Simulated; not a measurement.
Set up this calculation, as the native input.

* Task: relaxation of cell and atoms
* Functional: BLYP
* Potentials or basis: built-in PAW
* Cutoff: 420 eV (not typed: the program's choice for these potentials)
* k mesh: 10 × 10 × 8
* Occupations: fermi-dirac, width 0.05 eV
* Spin: no spin polarisation

Crystal: Ga.

```
CELL_PARAMETERS angstrom
1.38300 -4.02650 0.00000
1.38300 4.02650 0.00000
-0.11745 0.00000 3.32993
ATOMIC_POSITIONS crystal
Ga 0.13100 0.86900 0.75000
Ga 0.86900 0.13100 0.25000
```

This isn't the form of Ga at room conditions, which is orthorhombic.

The input as run:

input.yaml

```yaml
crystal:
  lattice:
    - [1.383, -4.0265, 0.0]
    - [1.383, 4.0265, 0.0]
    - [-0.1174474948, 0.0, 3.3299294416]
  atoms:
    - { symbol: Ga, position: [0.131, 0.869, 0.75] }
    - { symbol: Ga, position: [0.869, 0.131, 0.25] }
hamiltonian:
  xc: blyp
  pseudopotentials: { kind: paw }
kpoints:
  mp_grid: { grid: [10, 10, 8] }
scf:
  occupations: { method: fermi_dirac, width: 0.05 }
output:
  forces: true
  stress: true
  eigenvalues: true
  write_density: true
  write_potential: true
  elf: true
  volumetric_format: npy
relax:
  f_tol: 0.01
  max_steps: 40
  cell: { stress_tol: 0.05 }
```

Potentials or basis: built-in PAW.

Run with:

```bash
$ dft run input.yaml --threads 2 --pin off --max-ram 5632MiB --backend cpu --events-out ev --progress --plain --runs-dir out
```

It gave:

- Relaxed volume: 21.77 Å³/atom
- Relaxed cell: a = 4.484 Å, b = 4.484 Å, c = 3.375 Å, α = 89.98°, β = 89.98°, γ = 140.08°
- Space group after relaxing (to 0.05 Å): Cmcm (No. 63)
- Energy gained by relaxing: 66.7 meV/atom
- Ionic steps: 15
- Pressure after relaxing: 0.0 GPa
- Band gap on the k mesh: none (metal or under the smearing width)

Caveat: the volume moved by over 15 %; the plane-wave basis is chosen anew once the cell has moved, so the energies of steps on either side of that aren't comparable; the PAW data sets come from PBE, with cores solved anew for the run's functional, which leaves a small shift of forces and pressure.

Run time: 88 s on 2 threads of Arm Neoverse V1, with other jobs on the host, peak memory 0.45 GiB.
